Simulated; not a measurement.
Compressing PtPb: a fit and a missing row

PtPb, P6_3/mmc, a = 3.859 Å, c = 7.286 Å. The structure is a COD entry; whether it is the stable form wasn't checked. The program: PBE, PAW, 420 eV, Γ-centred 12×12×6 mesh on 4 atoms, Gaussian smearing 0.10 eV; no spin polarisation. Shape and atoms are relaxed at each volume; pressure is positive in compression.

| V (Å³/atom) | P (GPa) |
| --- | --- |
| 20.677 | ? |
| 21.382 | 8.09 |
| 22.087 | 4.85 |
| 22.792 | 2.30 |
| 23.496 | 0.01 |
| 24.201 | -1.92 |
| 24.906 | -3.60 |
| 25.846 | -5.50 |

Q: Take V0 = 23.496 Å³/atom, count pressures from its P0 = 0.01 GPa, fit the third-order Birch–Murnaghan form to the other rows, and predict the missing pressure.

A: With the Eulerian strain f = ½[(V0/V)^(2/3) − 1] and y = (P − P0)/[3f(1 + 2f)^(5/2)], the form is the line y = B0 + 1.5 B0 (B0′ − 4) f. Rows (f, y): 0.03244, 71.0; 0.02104, 69.2; 0.01024, 70.9; -0.00976, 69.2; -0.01905, 69.6; -0.03079, 69.9. Means f = 0.0006867, y = 69.967; Σ(Δf)² = 0.003003, ΣΔfΔy = 0.04347; the slope is their ratio. y = 69.96 + 14.47 f GPa, so B0 = 70.0 GPa and B0′ = 4 + 2 × (14.47)/(3 × 69.96) = 4.14. At V = 20.677, f = 0.04447, y = 70.60 and P = 11.67 GPa. The run gave 11.31 GPa, so the fit is 0.36 GPa too high, 2.1 % of the span of the series, against an rms of 0.04 GPa on the fitted rows. The row lies outside the fitted range. A fourth-order term fitted to the same rows gives P = 11.80 GPa at this row's volume (the line 11.67, the run 11.31), no gain.

Spin–orbit coupling is left out, which can shift energies with elements as heavy as these.

Cost: 8 runs of about 5.7 core-minutes in all, on Intel Xeon Platinum 8488C (Sapphire Rapids) (shared hosts).